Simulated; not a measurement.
# InSn₂Br₅: field gradients at two levels of theory

Cell: a Materials Project structure (computed, not necessarily an observed phase), atoms as given.

Space group I4/mcm (No. 140); a = 8.3977, c = 14.6189 Å.

| site | Wyckoff | site symmetry | x | y | z |
| --- | --- | --- | --- | --- | --- |
| In | 4a | 422 | 0.0000 | 0.0000 | 0.2500 |
| Sn | 8h | m.2m | 0.3217 | 0.1783 | 0.0000 |
| Br7 | 16l | ..m | 0.8367 | 0.3367 | 0.3630 |
| Br13 | 4c | 4/m.. | 0.0000 | 0.0000 | 0.0000 |

One atom of each set is listed; the run and its k-mesh use a cell of 16 atoms with edges of 9.42, 9.42, 9.42 Å.

First run. The numbers come from a DFT calculation (PBE, plane waves and PAW, scalar-relativistic, 420 eV cutoff, Γ-centred 5×5×5 k-points, Fermi–Dirac smearing 0.02 eV).

| site | V_zz (10²¹ V/m²) | η |
| --- | --- | --- |
| In | 0.51 | 0.00 |
| Sn | 12.99 | 0.57 |
| Br7 | 16.15 | 0.12 |
| Br13 | -19.26 | 0.00 |

Second run. The same atoms and settings, except that the functional is r2SCAN and the cutoff is 500 eV.

(1) Given the first result, estimate the second.

Answers

(1) 

| site | V_zz | η | change of V_zz |
| --- | --- | --- | --- |
| In | 0.52 | 0.00 | +0.01 |
| Sn | 13.49 | 0.64 | +0.50 |
| Br7 | 17.07 | 0.12 | +0.92 |
| Br13 | -18.79 | 0.00 | +0.47 |

The largest change of V_zz is on Br7, from 16.15 to 17.07. In per cent, |V_zz| changes by +1 on In, +4 on Sn, -2 to +6 on Br (all sites that start above 0.5). Isomer shifts (Sn against SnO₂, from the density at the nucleus and a line fitted to measured compounds for each functional; the lines scatter by about 0.1 mm/s, so smaller changes between functionals mean little): Sn 3.89 → 3.94 mm/s.

Without spin–orbit coupling (the program notes it for In and Sn) the gradients can shift by some per cent, and by up to a factor of two, as the program warns.
For the second run: With these PAW files V_zz is typically within 2 to 3 % of all-electron values, but misses above 10 % occur on Sn.

Of two timed runs behind this (inputs of 16 atoms), the shorter took 94 s of wall time and the longer 3 min, on one thread of Arm Neoverse V1. Launch command: `dft run input.yaml --threads 1 --pin off --max-ram 2560MiB --backend cpu --events-out ev --progress --plain --runs-dir out`. The hosts were shared, so the times are rough. The program was a development build.
